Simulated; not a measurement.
**Stress against strain in HgI**

```
CELL_PARAMETERS angstrom
-2.46000 2.46000 5.80500
2.46000 -2.46000 5.80500
2.46000 2.46000 -5.80500
ATOMIC_POSITIONS crystal
Hg 0.11600 0.11600 0.00000
Hg 0.88400 0.88400 0.00000
I 0.34700 0.34700 0.00000
I 0.65300 0.65300 0.00000
```

Atoms are numbered in the order listed.

The cell is COD entry 1011078, as deposited and not checked against the literature; nothing was relaxed. It is an old determination, and later ones may differ.

Spin–orbit coupling is left out, though it moves levels of the heavy atoms by tenths of an eV or more.

The calculation used DFT, LDA, all-electron LAPW, scalar-relativistic.

Numerical set-up: a Γ-centred 8×8×8 k mesh, Fermi–Dirac smearing of 0.02 eV, basis error target 0.5 meV/atom, no spin polarisation.

The strain is applied along the Cartesian axes of the cell as listed (γ is the engineering shear, twice εxy = εyz = εzx). Fractional coordinates are held (clamped ions).

σ is the change of stress from the unstrained cell, whose pressure is -1.48 GPa (positive in compression); in σ tension is positive, so slopes are stress–strain coefficients at that pressure.

Only quantities that a quadratic follows smoothly over the whole series are listed; rougher ones are left out.

```tsv
γ	σxy (GPa)	σyz (GPa)
-0.0200	-0.23	-0.19
-0.0100	-0.11	-0.09
0.0000	0.00	0.00
0.0200	0.20	0.16
```

(1) Fit the series and read off the stiffness at zero strain.

(2) One run, at γ = 0.0100, is withheld. Predict its row.

## Answers

(1) Least-squares fits y = p0 + p1 x + p2 x² to the rows give σxy (GPa): p1 = 10.7, p2 = -39; σyz (GPa): p1 = 8.74, p2 = -39.

(2) The fits give 0.10, 0.08; the run gave 0.10, 0.08.

Timing: 5 timed runs behind this (inputs of 4 atoms) needed 4.2 to 6.7 min of wall time each (median 4.4 min), on one thread of Arm Neoverse V1 or Intel Xeon 6975P-C (Granite Rapids). Launch command: `dft run input.yaml --threads 1 --pin off --max-ram 4096MiB --backend cpu --events-out ev --progress --plain --runs-dir out`. The hosts were shared with other jobs. The program was a development build.
